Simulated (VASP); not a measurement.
# CsBr (Pm-3m) in VASP: a series of runs, part 2 of 2

VASP 6.6.1. Earlier steps stand in the parts before.

**3. Relaxation of cell and atoms, r2SCAN**

INCAR reads:

```
SYSTEM = CsBr
PREC     = Accurate       ! precision mode
ENCUT    = 600            ! plane-wave cutoff, eV
EDIFF    = 1E-6           ! SCF threshold, eV
ISMEAR   = 0              ! smearing method
SIGMA    = 0.05           ! smearing width, eV
LREAL    = .False.        ! projectors in reciprocal space
LASPH    = .True.         ! aspherical terms in the spheres
NELM     = 80             ! most SCF steps
ALGO     = Normal         ! electronic algorithm
ISIF     = 3              ! what is computed and relaxed
LWAVE    = .False.        ! write WAVECAR
LCHARG   = .False.        ! write CHGCAR
METAGGA  = R2SCAN         ! meta-GGA
LMIXTAU  = .True.       
IBRION   = 2              ! ionic algorithm
NSW      = 60             ! ionic steps
EDIFFG   = -0.01          ! ionic threshold
```

KPOINTS reads:

```
regular mesh
0
Gamma
  6 6 6
  0 0 0
```

POSCAR reads:

```
CsBr
1.0
    4.3256222200      0.0000000000      0.0000000000
    0.0000000000      4.3256222200      0.0000000000
    0.0000000000      0.0000000000      4.3256222200
Cs Br
1 1
Direct
    0.0000000000      0.0000000000      0.0000000000
    0.5000000000      0.5000000000      0.5000000000
```

Potentials or basis: VASP PAW PBE potentials, release 64 (Cs_sv, Br).

Launch:

```sh
$ cat potpaw_PBE.64/Cs_sv/POTCAR potpaw_PBE.64/Br/POTCAR > POTCAR
$ mpirun -np 1 vasp_std > vasp.out
```

OUTCAR:

```text
SYSTEM = CsBr
   PREC = Accurate
   ENCUT = 600
   EDIFF = 1E-6
   ISMEAR = 0
   LREAL = .False.
   LASPH = .True.
   NELM = 80
   ISIF = 3
   METAGGA = R2SCAN
   IBRION = 2
   NSW = 60
   EDIFFG = -0.01

 ion  position               nearest neighbor table
   1  0.000  0.000  0.000-
   2  0.500  0.500  0.500-

  LATTYP: Found a simple cubic cell.
 ALAT       =     4.3256222200

  Lattice vectors:

 A1 = (   4.3256222200,   0.0000000000,   0.0000000000)
 A2 = (   0.0000000000,   4.3256222200,   0.0000000000)
 A3 = (   0.0000000000,   0.0000000000,   4.3256222200)

Analysis of symmetry for initial positions (statically):
=====================================================================
 Subroutine PRICEL returns:
 Original cell was already a primitive cell.

 Routine SETGRP: Setting up the symmetry group for a
 simple cubic supercell.

 Subroutine GETGRP returns: Found 48 space group operations
 (whereof 48 operations were pure point group operations)
 out of a pool of 48 trial point group operations.

The static configuration has the point symmetry O_h .

Analysis of symmetry for dynamics (positions and initial velocities):
=====================================================================
 Subroutine PRICEL returns:
 Original cell was already a primitive cell.

 Routine SETGRP: Setting up the symmetry group for a
 simple cubic supercell.

 Subroutine GETGRP returns: Found 48 space group operations
 (whereof 48 operations were pure point group operations)
 out of a pool of 48 trial point group operations.

The dynamic configuration has the point symmetry O_h .

 Subroutine INISYM returns: Found 48 space group operations
 (whereof 48 operations are pure point group operations),
 and found     1 'primitive' translations

----------------------------------------------------------------------------------------

                                     Primitive cell

  volume of cell :      80.9368

  direct lattice vectors                    reciprocal lattice vectors
     4.325622220  0.000000000  0.000000000     0.231180614  0.000000000  0.000000000
     0.000000000  4.325622220  0.000000000     0.000000000  0.231180614  0.000000000
     0.000000000  0.000000000  4.325622220     0.000000000  0.000000000  0.231180614

  length of vectors
     4.325622220  4.325622220  4.325622220     0.231180614  0.231180614  0.231180614

  position of ions in fractional coordinates (direct lattice)
     0.000000000  0.000000000  0.000000000
     0.500000000  0.500000000  0.500000000

  ion indices of the primitive-cell ions
   primitive index   ion index
                 1           1
                 2           2

----------------------------------------------------------------------------------------

 KPOINTS: regular mesh

Automatic generation of k-mesh.
 Grid dimensions read from file:
 generate k-points for:    6    6    6

 Generating k-lattice:

[... 23 lines left out ...]
  0.333333  0.166667  0.000000     24.000000
[... 12 lines left out ...]
  0.500000  0.500000  0.333333      6.000000
  0.500000  0.500000  0.500000      1.000000
   k-points           NKPTS =     20   k-points in BZ     NKDIM =     20   number of bands    NBANDS=     12
   number of dos      NEDOS =    301   number of ions     NIONS =      2
   total plane-waves  NPLWV =  46656
   dimension x,y,z NGX =    36 NGY =   36 NGZ =   36
   dimension x,y,z NGXF=    72 NGYF=   72 NGZF=   72
   ions per type =               1   1
   NGX,Y,Z   is equivalent  to a cutoff of  13.84, 13.84, 13.84 a.u.
   NGXF,Y,Z  is equivalent  to a cutoff of  27.67, 27.67, 27.67 a.u.
 SYSTEM =  CsBr
   PREC   = accura    normal or accurate (medium, high low for compatibility)
   ISTART =      0    job   : 0-new  1-cont  2-samecut
   ICHARG =      2    charge: 1-file 2-atom 10-const
   ISPIN  =      1    spin polarized calculation?
   LNONCOLLINEAR =      F non collinear calculations
   LSORBIT =      F    spin-orbit coupling
   LASPH  =      T    aspherical Exc in radial PAW
   ENCUT  =  600.0 eV  44.10 Ry    6.64 a.u.   8.64  8.64  8.64*2*pi/ulx,y,z
   NELM   =     80;   NELMIN=  2; NELMDL= -5     # of ELM steps
   EDIFF  = 0.1E-05   stopping-criterion for ELM
   LREAL  =      F    real-space projection
   EDIFFG = -.1E-01   stopping-criterion for IOM
   NSW    =     60    number of steps for IOM
   IBRION =      2    ionic relax: 0-MD 1-quasi-New 2-CG
   NFREE  =      1    steps in history (QN), initial steepest desc. (CG)
   ISIF   =      3    stress and relaxation
   ISYM   =      2    0-nonsym 1-usesym 2-fastsym
   POTIM  = 0.5000    time-step for ionic-motion
   TEBEG  =    0.0;   TEEND  =   0.0 temperature during run
   PSTRESS=    0.0 pullay stress
   NELECT =      16.0000    total number of electrons
   NUPDOWN=      -1.0000    fix difference up-down
   EMIN   =  10.00;   EMAX   =-10.00  energy-range for DOS
   EFERMI =   0.00;   METHOD = LEGACY
   ISMEAR =     0;   SIGMA  =   0.05  broadening in eV -4-tet -1-fermi 0-gaus
   EFERMI_NEDOS =   21; number of points for ismear=-14 and -15
   IALGO  =     38    algorithm
   IMIX   =      4    mixing-type and parameters
     AMIX     =   0.40;   BMIX     =  1.00
     AMIX_MAG =   1.60;   BMIX_MAG =  1.00
  volume/ion in A,a.u.               =      40.47       273.09
  Fermi-wavevector in a.u.,A,eV,Ry     =   0.953673  1.802181 12.374397  0.909493
  Thomas-Fermi vector in A             =   2.082350
   LORBIT       =      0    0 simple, 1 ext, 2 COOP (PROOUT), +10 PAW based schemes
   METAGGA = R2SCAN    functional components
   LHFCALC =     F    Hartree Fock is set to
   AEXX    =    0.0000 exact exchange contribution
   IVDW    =     0    specifies the selected vdW correction
   LEPSILON=     F    determine dielectric tensor
   LRPA    =     F    only Hartree local field effects (RPA)
 conjugate gradient relaxation of ions
 non-spin polarized calculation
 Gauss-broadening in eV      SIGMA  =   0.05
  energy-cutoff  :      600.00
  volume of cell :       80.94
 maximum number of plane-waves:      2730
 NGX is ok and might be reduce to    36
   NGX = 17   NGY = 17   NGZ = 17

 number of electron      16.0000003 magnetization

 Free energy of the ion-electron system (eV)
  ---------------------------------------------------
  ext. energy  EPLUGINS =         0.00000000
  ---------------------------------------------------
  free energy    TOTEN  =       -42.32570577 eV

  energy without entropy =      -42.32570577  energy(sigma->0) =      -42.32570577

 E-fermi :  -0.5566     XC(G=0):  -8.3330

 val. band max:       -0.7940977675   @ k =   0.5000   0.5000   0.0000
 cond. band min:       4.3735552659   @ k =   0.0000   0.0000   0.0000
 fundamental gap:      5.1676530334
 Fermi energy:        -0.5566165653

 k-point     1 :       0.0000    0.0000    0.0000
  band No.  band energies     occupation
      1     -21.1404      2.00000
      2     -13.5612      2.00000
      3      -7.3691      2.00000
      4      -7.3691      2.00000
      5      -7.3691      2.00000
      6      -0.8005      2.00000
      7      -0.8005      2.00000
      8      -0.8005      2.00000
      9       4.3736      0.00000
     10       4.6324      0.00000
     11       4.6324      0.00000
     12       8.9420      0.00000
[... 271 lines left out ...]
 k-point    20 :       0.5000    0.5000    0.5000
  band No.  band energies     occupation
      1     -21.0057      2.00000
      2     -13.3866      2.00000
      3      -7.7498      2.00000
      4      -7.7498      2.00000
      5      -7.7498      2.00000
      6      -1.9115      2.00000
      7      -1.9115      2.00000
      8      -1.9115      2.00000
      9       8.0782      0.00000
     10       8.0782      0.00000
     11       8.0782      0.00000
     12       8.9620      0.00000

------------------------ aborting loop because EDIFF is reached ----------------------------------------

  FORCE on cell =-STRESS in cart. coord.  units (eV):
  Direction    XX          YY          ZZ          XY          YZ          ZX
  --------------------------------------------------------------------------------------
  -------------------------------------------------------------------------------------
  Total        0.0070750      0.0070750      0.0070750      0.0000000      0.0000000     -0.0000000
  in kB        0.1400520      0.1400520      0.1400520      0.0000000      0.0000000     -0.0000000
  external PRESSURE =       0.1400520 kB  Pullay stress =       0.0000000 kB

 VOLUME and BASIS-vectors are now :
 -----------------------------------------------------------------------------
  energy-cutoff  :      600.00
  volume of cell :       80.94
      direct lattice vectors                 reciprocal lattice vectors
     4.325622220  0.000000000  0.000000000     0.231180614  0.000000000  0.000000000
     0.000000000  4.325622220  0.000000000     0.000000000  0.231180614  0.000000000
     0.000000000  0.000000000  4.325622220     0.000000000  0.000000000  0.231180614

 POSITION                                       TOTAL-FORCE (eV/Angst)
 -----------------------------------------------------------------------------------
      0.00000      0.00000      0.00000         0.000000      0.000000      0.000000
      2.16281      2.16281      2.16281         0.000000      0.000000      0.000000
 -----------------------------------------------------------------------------------
    total drift:                                0.000000      0.000000      0.000000

  FREE ENERGIE OF THE ION-ELECTRON SYSTEM (eV)
  ---------------------------------------------------
  free  energy   TOTEN  =       -42.3257057653 eV

  energy  without entropy=      -42.3257057653  energy(sigma->0) =      -42.32570577

 reached required accuracy - stopping structural energy minimisation
```

Wall time 58 s (1 thread of Intel Xeon Platinum 8488C (Sapphire Rapids), shared host); peak memory 0.21 GiB.

Results:

- Free energy: -42.3257 eV
- Pressure after relaxing: 0.0 GPa
- Band gap on the k mesh: 5.17 eV, indirect (least direct gap 5.17 eV)

Final structure:
```
CELL_PARAMETERS angstrom
4.32562 0.00000 0.00000
0.00000 4.32562 0.00000
0.00000 0.00000 4.32562
ATOMIC_POSITIONS crystal
Cs 0.00000 0.00000 0.00000
Br 0.50000 0.50000 0.50000
```

Caveat: the relaxation stopped at its first step, so nothing moved; the PAW data sets were made with another functional, which shifts forces and pressure a little; spin-orbit coupling is left out, which moves the levels of the heavy elements. r2SCAN opens gaps a little over a GGA but as a rule still falls short of measured ones.

**4. Relaxation of cell and atoms, MS2**

INCAR reads:

```
SYSTEM = CsBr
PREC = Accurate
ENCUT = 600
EDIFF = 1E-6
ISMEAR = 0
SIGMA = 0.05
LREAL = .False.
LASPH = .True.
NELM = 100
ALGO = Normal
ISIF = 3
LWAVE = .False.
LCHARG = .False.
METAGGA = MS2
LMIXTAU = .True.
IBRION = 2
NSW = 40
EDIFFG = -0.02
```

KPOINTS is that of step 3.

POSCAR is that of step 3.

Launch:

```sh
$ cat potpaw_PBE.64/Cs_sv/POTCAR potpaw_PBE.64/Br/POTCAR > POTCAR
$ mpirun -np 1 vasp_std > vasp.out
```

Run time: 76 s. Hardware: 1 thread of Intel Xeon Platinum 8488C (Sapphire Rapids), shared host; peak memory 0.22 GiB.

The run converged. Its results:

| Item | Value |
| --- | --- |
| Free energy | -1.7762 eV |
| Pressure after relaxing | 0.0 GPa |
| Band gap on the k mesh | 5.21 eV, indirect (least direct gap 5.22 eV) |

Final structure:
```xyz
2
Lattice="4.3256 0.0000 0.0000 0.0000 4.3256 0.0000 0.0000 0.0000 4.3256" Properties=species:S:1:pos:R:3 pbc="T T T"
Cs    0.0000    0.0000    0.0000
Br    2.1628    2.1628    2.1628
```

Levels at points of the mesh, in eV from the valence-band top:
```
           k point  band 5  band 6  band 7  band 8  band 9  band 10  band 11  band 12
(0.00, 0.00, 0.00)   -6.55   -0.01   -0.01   -0.01    5.21     5.38     5.38     9.70
(0.50, 0.00, 0.00)   -6.46   -1.22   -0.19   -0.19    6.36     7.73     8.28     8.88
(0.50, 0.50, 0.00)   -6.40   -0.57   -0.57    0.00    5.80     6.10     7.80     7.80
(0.50, 0.50, 0.50)   -6.92   -1.09   -1.09   -1.09    8.75     8.75     8.75     9.61
```

Caveat: the relaxation stopped at its first step, so nothing moved; the PAW data sets were made with another functional, which shifts forces and pressure a little; spin-orbit coupling is left out, which moves the levels of the heavy elements.

**5. Relaxation of cell and atoms, r2SCAN+D3(BJ)**

INCAR reads:

```
SYSTEM = CsBr
PREC = Accurate ; ENCUT = 600
EDIFF = 1E-6 ; ISMEAR = 0
SIGMA = 0.05 ; LREAL = .FALSE.
LASPH = .TRUE. ; NELM = 60
ALGO = Normal ; ISIF = 3
LWAVE = .FALSE. ; LCHARG = .FALSE.
METAGGA = R2SCAN ; LMIXTAU = .TRUE.
IVDW = 12 ; VDW_S6 = 1.0
VDW_S8 = 0.78981345 ; VDW_A1 = 0.49484001
VDW_A2 = 5.73083694 ; IBRION = 2
NSW = 60 ; EDIFFG = -0.01
```

KPOINTS reads:

```
Automatic mesh
0
G
  6 6 6
  0 0 0
```

POSCAR is that of step 4.

Launch:

```sh
$ cat potpaw_PBE.64/Cs_sv/POTCAR potpaw_PBE.64/Br/POTCAR > POTCAR
$ mpirun -np 1 vasp_std > vasp.out
```

It took 1.9 min on 1 thread of Intel Xeon Platinum 8488C (Sapphire Rapids), shared host; peak memory 0.24 GiB.

The run converged. Its results:

- Free energy: -42.5310 eV
- Relaxed volume: 39.41 Å³/atom
- Relaxed cell: a = 4.288 Å, b = 4.288 Å, c = 4.288 Å, α = 90.00°, β = 90.00°, γ = 90.00°
- Space group after relaxing (to 0.05 Å): Pm-3m (No. 221)
- Energy gained by relaxing: 1.3 meV/atom
- Ionic steps: 3
- Pressure after relaxing: 0.0 GPa
- Band gap on the k mesh: 5.28 eV, direct
- Dispersion energy per atom: -0.104 eV

Step by step:
| step | energy change (eV) | largest force (eV/Å) | pressure (GPa) | volume (Å³) |
| --- | --- | --- | --- | --- |
| 1 | 0.0000 | 0.0000 | -0.41 | 80.94 |
| 2 | -0.0022 | 0.0000 | -0.17 | 79.74 |
| 3 | -0.0026 | 0.0000 | 0.02 | 78.82 |

Final structure:
```cif
data_structure
_symmetry_space_group_name_H-M 'P 1'
_symmetry_Int_Tables_number 1
_cell_length_a 4.2876
_cell_length_b 4.2876
_cell_length_c 4.2876
_cell_angle_alpha 90.000
_cell_angle_beta 90.000
_cell_angle_gamma 90.000
_cell_volume 78.82
loop_
_atom_site_label
_atom_site_type_symbol
_atom_site_fract_x
_atom_site_fract_y
_atom_site_fract_z
_atom_site_occupancy
Cs1 Cs 0.00000 0.00000 0.00000 1
Br1 Br 0.50000 0.50000 0.50000 1
```

Levels at points of the mesh, in eV from the valence-band top:
| k point | band 4 | band 5 | band 6 | band 7 | band 8 | band 9 | band 10 | band 11 | band 12 |
| --- | --- | --- | --- | --- | --- | --- | --- | --- | --- |
| (0.00, 0.00, 0.00) | -6.53 | -6.53 | 0.00 | 0.00 | 0.00 | 5.28 | 5.40 | 5.40 | 9.82 |
| (0.50, 0.00, 0.00) | -6.42 | -6.42 | -1.30 | -0.21 | -0.21 | 6.44 | 7.96 | 8.50 | 8.94 |
| (0.50, 0.50, 0.00) | -7.12 | -6.35 | -0.58 | -0.58 | 0.00 | 5.85 | 6.13 | 7.87 | 7.87 |
| (0.50, 0.50, 0.50) | -6.93 | -6.93 | -1.18 | -1.18 | -1.18 | 9.00 | 9.00 | 9.00 | 9.90 |

Caveat: the PAW data sets were made with another functional, which shifts forces and pressure a little; spin-orbit coupling is left out, which moves the levels of the heavy elements.

**6. For comparison**

An earlier run on the cell as given: functional PBE; potentials or basis VASP PAW PBE potentials, release 64 (Cs_sv, Br); cutoff 520 eV; k mesh 6 × 6 × 6; occupations fermi-dirac, width 0.05 eV; no spin polarisation.

* Pressure: 0.6 GPa
* Band gap on the k mesh: 4.41 eV, indirect (least direct gap 4.42 eV)

**7. Summary**

```tsv
task	level	cell	k mesh	cutoff (eV)	smearing	ladder	grid for exact exchange (PRECFOCK)	screening parameter	gap on the mesh (eV)	pressure (GPa)	relaxed volume (Å³/atom)
relaxation of cell and atoms	HSE06	relaxed	4 × 4 × 4	600	gaussian 0.02 eV	gaps	Fast	0.2 1/A	5.50	0.0	41.41
relaxation of cell and atoms	r2SCAN	relaxed	6 × 6 × 6	600	gaussian 0.05 eV	-	-	-	5.17	0.0	-
relaxation of cell and atoms	MS2	relaxed	6 × 6 × 6	600	gaussian 0.05 eV	-	-	-	5.21	0.0	-
relaxation of cell and atoms	r2SCAN+D3(BJ)	relaxed	6 × 6 × 6	600	gaussian 0.05 eV	-	-	-	5.28	0.0	39.41
single point	PBE	as given	6 × 6 × 6	520	fermi-dirac 0.05 eV	-	-	-	4.41	0.6	-
```

Alike in all rows: potentials or basis VASP PAW PBE potentials, release 64 (Cs_sv, Br); no spin polarisation.

Caveats: spin-orbit coupling is left out, which moves the levels of the heavy elements; the PAW data sets were made with another functional, which shifts forces and pressure a little (some runs); the relaxation stopped at its first step, so nothing moved (some runs).

Total energies depend on the potentials used, so only differences within one code and one set of settings carry meaning.
